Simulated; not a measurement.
Runs of the program on NbC (Niobocarbide). The structure is cubic, space group Fm-3m (No. 225). Conventional cell: a = 4.469 Å, b = 4.469 Å, c = 4.469 Å, α = 90.00°, β = 90.00°, γ = 90.00°. Around Nb (site symmetry m-3m) lie 6 C at 2.23 Å. Around C (site symmetry m-3m) lie 6 Nb at 2.23 Å.

| level | cutoff (eV) | pressure (GPa) |
| --- | --- | --- |
| revPBE | 288 | 5.9 |
| BLYP | 289 | (a) |
| RPBE | 288 | (b) |
| PBEsol | 288 | -4.2 |
| LDA | 288 | -9.0 |

Alike in all rows: task band structure; potentials or basis all-electron LAPW, scalar-relativistic; no spin polarisation; cell as given; k mesh 10 × 10 × 10; smearing fermi-dirac 0.05 eV; basis error allowed 0.001 eV/atom.

Task: Fill in the values left out.

Result: (a) 13.9; (b) 6.9.

Runs at the PBE level aren't shown here.

Timing: 5 timed runs behind this (inputs of 2 atoms) took 12 to 14 s of wall time each (median 12 s), on one thread of Arm Neoverse V1. The hosts were shared with other jobs. The program was a development build.
